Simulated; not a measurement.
## HgTe: clamped-ion strain scan

Method: DFT r2SCAN, scalar-relativistic, plane waves, PAW. Settings: plane waves to 500 eV, k-mesh 6×6×4 (Γ-centred), Gaussian smearing 0.05 eV. Spin–orbit coupling is left out, which matters for the heavy elements here. No spin polarisation. Energies are free energies at this smearing, counted from the undisturbed cell; pressure is positive in compression.

Zero of the scan (relaxed at this level; this form isn't the usual structure):

```xyz
6
Lattice="4.6750 0.0000 0.0000 -2.3375 4.0487 0.0000 0.0000 0.0000 10.3861" Properties=species:S:1:pos:R:3 pbc="T T T"
Hg    0.7222    1.2509    0.0000
Hg   -1.6153    2.7978    6.9240
Hg    3.2306    0.0000    3.4620
Te    1.1428    1.9794    5.1930
Te   -1.1947    2.0693    1.7310
Te    2.3894    0.0000    8.6551
```

The cell is strained by ε times the Voigt pattern (0, 1, 0, 0, 0, 0) (xx, yy, zz, yz, xz, xy; engineering shear) with fractional coordinates fixed.

| ε | ΔE (meV/atom) | stress summed along the pattern (GPa, tension positive) | pressure (GPa) | gap on the mesh (eV) |
| --- | --- | --- | --- | --- |
| -0.1000 | ? | ? | 5.8 | 0.60 |
| -0.0500 | 17.2 | -3.55 | 2.4 | 0.86 |
| 0.0000 | 0.0 | 0.00 | 0.0 | 0.96 |
| 0.0250 | 3.6 | 1.38 | -0.9 | 0.92 |
| 0.0750 | 29.5 | 3.55 | -2.4 | 0.81 |

Task: Give the withheld values.

Result: ΔE (meV/atom) at ε = -0.1000: 77.0; stress summed along the pattern (GPa, tension positive) at ε = -0.1000: -8.38.

Cost: 5 runs of about 8.2 core-minutes in all, on Arm Neoverse V1 (shared hosts).